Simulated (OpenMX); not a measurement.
# Cr (Cmcm) in OpenMX: reference runs

Reference runs on Cr: the cell as given and a disturbed copy.

Everything below comes from runs of OpenMX 3.8.5. Logs are shortened: lines on timing, memory, paths and dates and some standing lists are left out, and cuts for length are marked.

## (1) The crystal as given

Symmetry: Cmcm, No. 63, orthorhombic system. Conventional cell: a = 2.294 Å, b = 4.934 Å, c = 4.064 Å, α = 90.00°, β = 90.00°, γ = 90.00°. Around Cr (site symmetry m2m) lie 8 Cr at 2.29 to 2.62 Å.

This isn't the form of Cr at room conditions, which is bcc.

## (2) Single point, PBE, collinear spin, ferromagnetic start

File Cr.dat:

```
System.CurrrentDirectory             ./
System.Name                          Cr
DATA.PATH                            ./DFT_DATA13
level.of.stdout                      1
level.of.fileout                     0
Species.Number                       1
<Definition.of.Atomic.Species
  Cr  Cr6.0-s3p2d2           Cr_PBE13
Definition.of.Atomic.Species>

Atoms.Number                         2
Atoms.SpeciesAndCoordinates.Unit     FRAC
<Atoms.SpeciesAndCoordinates
    1  Cr    0.8705325800    0.1294674200    0.7500000000   8.500  5.500
    2  Cr    0.1294674200    0.8705325800    0.2500000000   8.500  5.500
Atoms.SpeciesAndCoordinates>

Atoms.UnitVectors.Unit               Ang
<Atoms.UnitVectors
     1.1470505050   -2.4670251200    0.0000000000
     1.1470505050    2.4670251200    0.0000000000
     0.0000000000    0.0000000000    4.0643107400
Atoms.UnitVectors>

scf.XcType                           GGA-PBE
scf.SpinPolarization                 on
scf.ElectronicTemperature            580.226
scf.energycutoff                     400.0
scf.maxIter                          160
scf.EigenvalueSolver                 band
scf.Kgrid                            13 13 7
scf.Mixing.Type                      rmm-diisk
scf.Init.Mixing.Weight               0.01
scf.Min.Mixing.Weight                0.001
scf.Max.Mixing.Weight                0.2
scf.Mixing.History                   40
scf.Mixing.StartPulay                15
scf.criterion                        1.0e-8
scf.stress.tensor                    on
MD.Type                              nomd
```

Potentials or basis: OpenMX 2013 PBE set, Cr6.0-s3p2d2, grid cutoff 400 Ry.

Command:

```bash
openmx Cr.dat -nt 1 > Cr.std
```

Cr.out:

```text
Required cutoff energy (Ryd) for 3D-grids = 400.0000
      Used cutoff energy (Ryd) for 3D-grids = 399.1676, 399.1676, 401.7172
  Num. of grids of a-, b-, and c-axes = 25, 25, 49

  Num.Grid1.    25
  Num.Grid2.    25
  Num.Grid3.    49

  Cell_Volume =    155.227806265922 (Bohr^3)
  GridVol     =      0.005068663062 (Bohr^3)
  Cell vectors (bohr) of the grid cell (gtv)
    gtv_a =  0.086704445980, -0.186480059350,  0.000000000000
    gtv_b =  0.086704445980,  0.186480059350,  0.000000000000
    gtv_c =  0.000000000000,  0.000000000000,  0.156743543491
    |gtv_a| =  0.205651339621
    |gtv_b| =  0.205651339621
    |gtv_c| =  0.156743543491

***********************************************************

***********************************************************
                  SCF history at MD= 1
***********************************************************

   SCF=   1  NormRD=  1.000000000000  Uele= -36.488319620508
   SCF=   2  NormRD=  6.198064292987  Uele= -36.499816553677
   SCF=   3  NormRD=  6.194280543280  Uele= -36.500824894830
   SCF=   4  NormRD=  5.428807296738  Uele= -36.701840311575
   SCF=   5  NormRD=  4.808347498036  Uele= -36.831787521341
   SCF=   6  NormRD=  4.317027379993  Uele= -36.919709943935
   SCF=   7  NormRD=  3.919828948663  Uele= -36.982060256389
   SCF=   8  NormRD=  3.570383361542  Uele= -37.028142601707
   SCF=   9  NormRD=  3.255842686160  Uele= -37.063212795481
   SCF=  10  NormRD=  2.967524417064  Uele= -37.090604085314
[... 19 lines left out ...]
   SCF=  30  NormRD=  0.000027807077  Uele= -37.209885421022
   SCF=  31  NormRD=  0.000013537186  Uele= -37.209884133107
   SCF=  32  NormRD=  0.000006847930  Uele= -37.209884082492
   SCF=  33  NormRD=  0.000000985557  Uele= -37.209884454807
   SCF=  34  NormRD=  0.000001443403  Uele= -37.209884399595
   SCF=  35  NormRD=  0.000001995971  Uele= -37.209884417536
   SCF=  36  NormRD=  0.000001126868  Uele= -37.209884389904
   SCF=  37  NormRD=  0.000000193293  Uele= -37.209884337965
   SCF=  38  NormRD=  0.000000132520  Uele= -37.209884353264
   SCF=  39  NormRD=  0.000000039226  Uele= -37.209884357312

***********************************************************
        Total energy (Hartree) at MD = 1
***********************************************************

  Uele.        -37.209884357312

  Ukin.         79.963439983547
  UH0.       -2320.454805310043
  UH1.           0.008964030794
  Una.         -79.585955666700
  Unl.         -10.189243194794
  Uxc0.        -11.321190360590
  Uxc1.        -11.321190362915
[... 133 lines left out ...]
      2   Cr      6.999999976  7.000000024  14.000000000  -0.000000047

 Sum of MulP: up   =    14.00000 down          =    14.00000
              total=    28.00000 ideal(neutral)=    28.00000

  Decomposed Mulliken populations

    1   Cr          Up spin      Down spin     Sum           Diff
            multiple
  s           0    0.997127968  0.997127968   1.994255936  -0.000000000
   sum over m      0.997127968  0.997127968   1.994255936  -0.000000000
  s           1    0.287661083  0.287661084   0.575322167  -0.000000001
   sum over m      0.287661083  0.287661084   0.575322167  -0.000000001
  s           2    0.010231723  0.010231723   0.020463447  -0.000000000
   sum over m      0.010231723  0.010231723   0.020463447  -0.000000000
   sum over m+mul  1.295020774  1.295020775   2.590041550  -0.000000001
  px          0    0.982085457  0.982085457   1.964170914  -0.000000000
  py          0    0.988501256  0.988501256   1.977002511  -0.000000000
  pz          0    0.985941282  0.985941282   1.971882564  -0.000000000
   sum over m      2.956527994  2.956527994   5.913055988  -0.000000000
  px          1    0.100765956  0.100765957   0.201531914  -0.000000001
  py          1    0.145305967  0.145305969   0.290611936  -0.000000002
  pz          1    0.127252564  0.127252567   0.254505131  -0.000000002
   sum over m      0.373324488  0.373324493   0.746648981  -0.000000005
   sum over m+mul  3.329852482  3.329852487   6.659704969  -0.000000005
  d3z^2-r^2   0    0.499305419  0.499305428   0.998610847  -0.000000009
  dx^2-y^2    0    0.522482556  0.522482561   1.044965117  -0.000000005
  dxy         0    0.423657049  0.423657055   0.847314104  -0.000000006
  dxz         0    0.408696327  0.408696334   0.817392661  -0.000000006
  dyz         0    0.538269689  0.538269702   1.076539391  -0.000000013
   sum over m      2.392411040  2.392411080   4.784822120  -0.000000040
  d3z^2-r^2   1   -0.002952872 -0.002952872  -0.005905744  -0.000000000
  dx^2-y^2    1   -0.001771423 -0.001771423  -0.003542846  -0.000000000
  dxy         1   -0.006388470 -0.006388470  -0.012776940  -0.000000000
  dxz         1   -0.004192029 -0.004192028  -0.008384057  -0.000000000
  dyz         1   -0.001979526 -0.001979526  -0.003959052  -0.000000000
   sum over m     -0.017284320 -0.017284319  -0.034568639  -0.000000001
   sum over m+mul  2.375126720  2.375126761   4.750253481  -0.000000041

    2   Cr          Up spin      Down spin     Sum           Diff
            multiple
  s           0    0.997127968  0.997127968   1.994255936  -0.000000000
   sum over m      0.997127968  0.997127968   1.994255936  -0.000000000
  s           1    0.287661083  0.287661084   0.575322167  -0.000000001
   sum over m      0.287661083  0.287661084   0.575322167  -0.000000001
  s           2    0.010231723  0.010231723   0.020463447  -0.000000000
   sum over m      0.010231723  0.010231723   0.020463447  -0.000000000
   sum over m+mul  1.295020774  1.295020775   2.590041550  -0.000000001
  px          0    0.982085457  0.982085457   1.964170914  -0.000000000
  py          0    0.988501256  0.988501256   1.977002511  -0.000000000
  pz          0    0.985941282  0.985941282   1.971882564  -0.000000000
   sum over m      2.956527994  2.956527994   5.913055988  -0.000000000
  px          1    0.100765956  0.100765957   0.201531914  -0.000000001
  py          1    0.145305967  0.145305969   0.290611936  -0.000000002
  pz          1    0.127252564  0.127252567   0.254505131  -0.000000002
   sum over m      0.373324488  0.373324493   0.746648981  -0.000000005
   sum over m+mul  3.329852482  3.329852487   6.659704969  -0.000000005
  d3z^2-r^2   0    0.499305419  0.499305428   0.998610848  -0.000000009
  dx^2-y^2    0    0.522482556  0.522482561   1.044965117  -0.000000005
  dxy         0    0.423657049  0.423657055   0.847314104  -0.000000006
  dxz         0    0.408696327  0.408696334   0.817392661  -0.000000006
  dyz         0    0.538269689  0.538269702   1.076539391  -0.000000013
   sum over m      2.392411040  2.392411080   4.784822120  -0.000000040
  d3z^2-r^2   1   -0.002952872 -0.002952872  -0.005905744  -0.000000000
  dx^2-y^2    1   -0.001771423 -0.001771423  -0.003542846  -0.000000000
  dxy         1   -0.006388470 -0.006388470  -0.012776940  -0.000000000
  dxz         1   -0.004192029 -0.004192028  -0.008384057  -0.000000000
  dyz         1   -0.001979526 -0.001979526  -0.003959052  -0.000000000
   sum over m     -0.017284320 -0.017284319  -0.034568639  -0.000000001
   sum over m+mul  2.375126720  2.375126761   4.750253482  -0.000000041

***********************************************************
       xyz-coordinates (Ang) and forces (Hartree/Bohr)
***********************************************************

<coordinates.forces
  2
    1    Cr     1.14705  -1.82823   3.04823  -0.000000095030  0.002949946241  0.000090641497
    2    Cr     1.14705   1.82823   1.01608   0.000000095031 -0.002949946223 -0.000090641497
coordinates.forces>

***********************************************************
       Fractional coordinates of the final structure
***********************************************************

     1     Cr     0.87053258000000   0.12946742000000   0.75000000000000
     2     Cr     0.12946742000000   0.87053258000000   0.25000000000000
```

Cr.std:

```text
*******************************************************
 Welcome to OpenMX   Ver. 3.8.5
 Copyright (C), 2002-2014, T. Ozaki
 OpenMX comes with ABSOLUTELY NO WARRANTY.
 This is free software, and you are welcome to
 redistribute it under the constitution of the GNU-GPL.
*******************************************************
[... 210 lines left out ...]
  Uzs   =       0.000000000000
  Uzo   =       0.000000000000
  Uef   =       0.000000000000
  UvdW  =       0.000000000000
  Utot  =    -174.972480980432

*******************************************************
             MD or geometry opt. at MD = 1
*******************************************************

outputting data on grids to files...

The calculation was normally finished.
```

Wall time 8.3 min (1 thread of Intel Xeon Platinum 8488C (Sapphire Rapids), shared host); peak memory 0.52 GiB.

Results:

* Free energy: -4761.2669 eV
* Pressure: 10.1 GPa
* Largest force: 0.152 eV/Å
* Band gap on the k mesh: none (metal or under the smearing width)
* Net moment: 0.00 μB per cell

Forces in eV/Å, atoms in the order of the input:
```
Cr   0.000  0.152  0.005
Cr   0.000 -0.152 -0.005
```

Levels at points of the mesh, in eV from the Fermi level:
Spin up:
```
           k point  band 12  band 13  band 14  band 15  band 16  band 17
(0.00, 0.00, 0.00)    -1.98    -0.87     0.19     0.99     1.02     1.06
```
Spin down:
| k point | band 11 | band 12 | band 13 | band 14 | band 15 | band 16 | band 17 | band 18 |
| --- | --- | --- | --- | --- | --- | --- | --- | --- |
| (0.00, 0.00, 0.00) | -2.21 | -1.98 | -0.87 | 0.19 | 0.99 | 1.02 | 1.06 | 1.69 |

Caveat: the starting moments collapsed, and a magnetic state may lie lower; the basis of atomic orbitals isn't converged, which shifts pressures, moduli and gaps.

## (3) Single point, PBE, collinear spin, ferromagnetic start (atoms moved at random, drawn with an rms of 0.05 Å)

Edit Cr.dat of step 2 so:

```diff
@@ -13,4 +13,4 @@
 <Atoms.SpeciesAndCoordinates
-    1  Cr    0.8705325800    0.1294674200    0.7500000000   8.500  5.500
-    2  Cr    0.1294674200    0.8705325800    0.2500000000   8.500  5.500
+    1  Cr    0.8802440000    0.1379880000    0.7407450000   8.500  5.500
+    2  Cr    0.0901360000    0.8495590000    0.2571210000   8.500  5.500
 Atoms.SpeciesAndCoordinates>
```

Potentials or basis: OpenMX 2013 PBE set, Cr6.0-s3p2d2, grid cutoff 400 Ry.

Command:

```bash
openmx Cr.dat -nt 1 > Cr.std
```

Cr.out:

```text
Required cutoff energy (Ryd) for 3D-grids = 400.0000
      Used cutoff energy (Ryd) for 3D-grids = 399.1676, 399.1676, 401.7172
  Num. of grids of a-, b-, and c-axes = 25, 25, 49

  Num.Grid1.    25
  Num.Grid2.    25
  Num.Grid3.    49

  Cell_Volume =    155.227806265922 (Bohr^3)
  GridVol     =      0.005068663062 (Bohr^3)
  Cell vectors (bohr) of the grid cell (gtv)
    gtv_a =  0.086704445980, -0.186480059350,  0.000000000000
    gtv_b =  0.086704445980,  0.186480059350,  0.000000000000
    gtv_c =  0.000000000000,  0.000000000000,  0.156743543491
    |gtv_a| =  0.205651339621
    |gtv_b| =  0.205651339621
    |gtv_c| =  0.156743543491

***********************************************************
[... 237 lines left out ...]
  py          1    0.145260013  0.145260022   0.290520034  -0.000000009
  pz          1    0.125510344  0.125510354   0.251020698  -0.000000011
   sum over m      0.372596355  0.372596382   0.745192737  -0.000000027
   sum over m+mul  3.329804807  3.329804835   6.659609642  -0.000000028
  d3z^2-r^2   0    0.504549236  0.504549289   1.009098525  -0.000000053
  dx^2-y^2    0    0.521407442  0.521407469   1.042814911  -0.000000027
  dxy         0    0.424903543  0.424903570   0.849807113  -0.000000028
  dxz         0    0.406391569  0.406391595   0.812783164  -0.000000025
  dyz         0    0.536488690  0.536488741   1.072977431  -0.000000052
   sum over m      2.393740480  2.393740665   4.787481145  -0.000000185
  d3z^2-r^2   1   -0.002719932 -0.002719931  -0.005439862  -0.000000001
  dx^2-y^2    1   -0.001800083 -0.001800083  -0.003600167  -0.000000000
  dxy         1   -0.006408283 -0.006408282  -0.012816565  -0.000000001
  dxz         1   -0.004291340 -0.004291338  -0.008582678  -0.000000001
  dyz         1   -0.001990639 -0.001990637  -0.003981276  -0.000000001
   sum over m     -0.017210276 -0.017210272  -0.034420548  -0.000000004
   sum over m+mul  2.376530204  2.376530393   4.753060597  -0.000000189

***********************************************************
       xyz-coordinates (Ang) and forces (Hartree/Bohr)
***********************************************************

<coordinates.forces
  2
    1    Cr     1.16796  -1.83116   3.01062   0.009111471490  0.005912752316  0.016498881752
    2    Cr     1.07788   1.87352   1.04502  -0.008923905357 -0.005773354957 -0.016505316385
coordinates.forces>

***********************************************************
       Fractional coordinates of the final structure
***********************************************************

     1     Cr     0.88024400000000   0.13798800000000   0.74074500000000
     2     Cr     0.09013600000000   0.84955900000000   0.25712100000000
```

Run time: 5 min. Hardware: 1 thread of Intel Xeon Platinum 8488C (Sapphire Rapids), shared host; peak memory 0.52 GiB.

Results:

```
Free energy            : -4761.2506 eV
Pressure               : 10.9 GPa
Largest force          : 1.016 eV/Å
Band gap on the k mesh : none (metal or under the smearing width)
Net moment             : 0.00 μB per cell
```

Forces in eV/Å, atoms in the order of the input:
```
Cr   0.469  0.304  0.848
Cr  -0.459 -0.297 -0.849
```

Caveat: the starting moments collapsed, and a magnetic state may lie lower; the basis of atomic orbitals isn't converged, which shifts pressures, moduli and gaps.
